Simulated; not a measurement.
## Does relaxation matter for the field gradients of BN with Ge replacing N?

Start: a supercell of BN (space group Fmm2) built from a Materials Project structure (computed, not necessarily an observed phase), with all atoms left at the host's positions.

```yaml
crystal:
  lattice:
    - [0.00000, 6.99063, 4.33218]
    - [3.75490, 0.00000, 6.49827]
    - [5.00653, 13.98126, 0.00000]
  atoms:
    - { symbol: B, position: [0.00002, 0.00002, 0.24999] }
    - { symbol: B, position: [0.00002, 0.00002, 0.49999] }
    - { symbol: B, position: [0.00002, 0.00002, 0.74999] }
    - { symbol: B, position: [0.00002, 0.00002, 0.99999] }
    - { symbol: B, position: [0.00002, 0.33335, 0.24999] }
    - { symbol: B, position: [0.00002, 0.33335, 0.49999] }
    - { symbol: B, position: [0.00002, 0.33335, 0.74999] }
    - { symbol: B, position: [0.00002, 0.33335, 0.99999] }
    - { symbol: B, position: [0.00002, 0.66668, 0.24999] }
    - { symbol: B, position: [0.00002, 0.66668, 0.49999] }
    - { symbol: B, position: [0.00002, 0.66668, 0.74999] }
    - { symbol: B, position: [0.00002, 0.66668, 0.99999] }
    - { symbol: B, position: [0.50002, 0.00002, 0.24999] }
    - { symbol: B, position: [0.50002, 0.00002, 0.49999] }
    - { symbol: B, position: [0.50002, 0.00002, 0.74999] }
    - { symbol: B, position: [0.50002, 0.00002, 0.99999] }
    - { symbol: B, position: [0.50002, 0.33335, 0.24999] }
    - { symbol: B, position: [0.50002, 0.33335, 0.49999] }
    - { symbol: B, position: [0.50002, 0.33335, 0.74999] }
    - { symbol: B, position: [0.50002, 0.33335, 0.99999] }
    - { symbol: B, position: [0.50002, 0.66668, 0.24999] }
    - { symbol: B, position: [0.50002, 0.66668, 0.49999] }
    - { symbol: B, position: [0.50002, 0.66668, 0.74999] }
    - { symbol: B, position: [0.50002, 0.66668, 0.99999] }
    - { symbol: Ge, position: [0.33333, 0.22222, 0.08334] }
    - { symbol: N, position: [0.33333, 0.22222, 0.33334] }
    - { symbol: N, position: [0.33333, 0.22222, 0.58334] }
    - { symbol: N, position: [0.33333, 0.22222, 0.83334] }
    - { symbol: N, position: [0.33333, 0.55555, 0.08334] }
    - { symbol: N, position: [0.33333, 0.55555, 0.33334] }
    - { symbol: N, position: [0.33333, 0.55555, 0.58334] }
    - { symbol: N, position: [0.33333, 0.55555, 0.83334] }
    - { symbol: N, position: [0.33333, 0.88888, 0.08334] }
    - { symbol: N, position: [0.33333, 0.88888, 0.33334] }
    - { symbol: N, position: [0.33333, 0.88888, 0.58334] }
    - { symbol: N, position: [0.33333, 0.88888, 0.83334] }
    - { symbol: N, position: [0.83333, 0.22222, 0.08334] }
    - { symbol: N, position: [0.83333, 0.22222, 0.33334] }
    - { symbol: N, position: [0.83333, 0.22222, 0.58334] }
    - { symbol: N, position: [0.83333, 0.22222, 0.83334] }
    - { symbol: N, position: [0.83333, 0.55555, 0.08334] }
    - { symbol: N, position: [0.83333, 0.55555, 0.33334] }
    - { symbol: N, position: [0.83333, 0.55555, 0.58334] }
    - { symbol: N, position: [0.83333, 0.55555, 0.83334] }
    - { symbol: N, position: [0.83333, 0.88888, 0.08334] }
    - { symbol: N, position: [0.83333, 0.88888, 0.33334] }
    - { symbol: N, position: [0.83333, 0.88888, 0.58334] }
    - { symbol: N, position: [0.83333, 0.88888, 0.83334] }
```

Sites (sets of like atoms) are named by element and the number of their first atom in this list.

Method: Kohn–Sham DFT, PBE, plane waves and PAW, scalar-relativistic, 420 eV cutoff, Γ-centred 4×3×2 k-points, Fermi–Dirac smearing 0.01 eV, cell charge -1.

The largest force at the start is 25 eV/Å. Relaxing the ions at fixed cell moves them by 1.348 Å at most (atom 25, Ge) and 0.462 Å rms.

```csv
site,atom,moved (Å),first shell before,first shell after,V_zz before (10²¹ V/m²),η before
B5,5,0.524,"2 N at 1.44 Å, 1 Ge at 1.44 Å","2 N at 1.45 Å, 1 Ge at 1.95 Å",2.74,0.90
B13,13,0.378,3 N at 1.44 Å,"3 N at 1.48–1.49 Å, 1 Ge at 2.24 Å",2.79,0.01
B16,16,0.477,"2 N at 1.44 Å, 1 Ge at 1.44 Å","2 N at 1.45 Å, 1 Ge at 1.95 Å",2.77,0.89
B20,20,0.281,"1 Ge at 1.44 Å, 2 N at 1.44 Å","2 N at 1.44–1.45 Å, 1 Ge at 1.94 Å",2.77,0.89
Ge,25,1.348,3 B at 1.44 Å,3 B at 1.94–1.95 Å,56.5,0.01
N29,29,0.420,3 B at 1.44 Å,3 B at 1.43–1.45 Å,-1.04,0.34
N30,30,0.404,3 B at 1.44 Å,3 B at 1.44–1.45 Å,-0.41,0.12
N32,32,0.379,3 B at 1.44 Å,3 B at 1.44–1.45 Å,-0.44,0.09
N33,33,0.447,3 B at 1.44 Å,3 B at 1.43–1.45 Å,-1.04,0.34
N38,38,0.425,3 B at 1.44 Å,3 B at 1.43–1.45 Å,-0.94,0.36
N40,40,0.419,3 B at 1.44 Å,3 B at 1.43–1.45 Å,-0.95,0.30
N41,41,0.396,3 B at 1.44 Å,3 B at 1.44–1.45 Å,-0.51,0.09
N42,42,0.407,3 B at 1.44 Å,3 B at 1.43–1.45 Å,-0.93,0.35
N44,44,0.488,3 B at 1.44 Å,3 B at 1.44–1.46 Å,-0.13,0.58
N45,45,0.473,3 B at 1.44 Å,3 B at 1.43–1.49 Å,-0.50,0.05
N48,48,0.447,3 B at 1.44 Å,3 B at 1.43–1.45 Å,-0.93,0.27
```

(1) How do the gradients change?

Answers

(1) 

```csv
site,atom,V_zz after,η after,change of V_zz
B5,5,3.28,0.28,+0.54
B13,13,1.83,0.00,-0.96
B16,16,3.27,0.26,+0.50
B20,20,3.27,0.26,+0.50
Ge,25,7.16,0.03,-49.29
N29,29,1.06,0.52,–
N30,30,-0.52,0.89,-0.11
N32,32,-0.56,0.09,-0.12
N33,33,1.07,0.53,–
N38,38,1.09,0.45,–
N40,40,1.08,0.57,–
N41,41,-0.46,0.11,+0.05
N42,42,1.08,0.51,–
N44,44,-0.66,0.54,-0.53
N45,45,-1.21,0.14,-0.71
N48,48,1.14,0.59,–
```

The largest change of V_zz along a kept axis is on Ge, from 56.5 to 7.16. In per cent, |V_zz| changes by -34 to +19 on B, -87 on Ge, -9 to +141 on N (all sites that start above 0.5, bar those whose gradient vanishes or changes sign or whose main axis turns by over 40°). Where |V_zz| stays above 0.1 and the axes keep their order, η moves most on N30, from 0.12 to 0.89. On N32, N44, N28, N39, N27 (not all in the table) V_xx and V_yy change places (or their axes turn by over 50°), so the two values of η hide a larger change. On N33, N29, N40, N38, N48, N42, N35 (not all in the table) the largest principal value lies along another axis in the second run, so the two V_zz can't be compared directly. The table leaves out 32 of the 48 sites, with |V_zz| up to 2.84; their tensors move by 0.86 at most along any direction. The statements above cover all sites. The host's own positions weren't relaxed first, so part of the change far from the defect can be the host's relaxation.

The defect repeats with the cell of 48 atoms, so it feels its images: sites between two images don't show the values beside a lone defect, and zeros or small values of η there can come from the images' arrangement. B and N carry a gradient in the pure host already, so the values there aren't the defect's effect alone. A uniform background compensates the cell's charge.
Before: The cell keeps the host's lattice, where the PBE pressure is 19 GPa (in a charged cell this depends on the convention for the mean potential). The neighbours have not yet relaxed around the defect (largest force 25 eV/Å), so the values at and beside it are those of a strained start, not of the defect in a real crystal.
After: The cell keeps the host's lattice, where the PBE pressure is 6 GPa (in a charged cell this depends on the convention for the mean potential).

Run times: of two timed runs behind this (inputs of 48 atoms), the shorter took 91 s of wall time and the longer 13 min, on one thread of AMD EPYC 9R14 (Zen 4). Launch command: `dft run input.yaml --threads 1 --pin off --max-ram 3072MiB --backend cpu --events-out ev --progress --plain --runs-dir out`. The machines were shared, so the times are rough. The program was a development build.
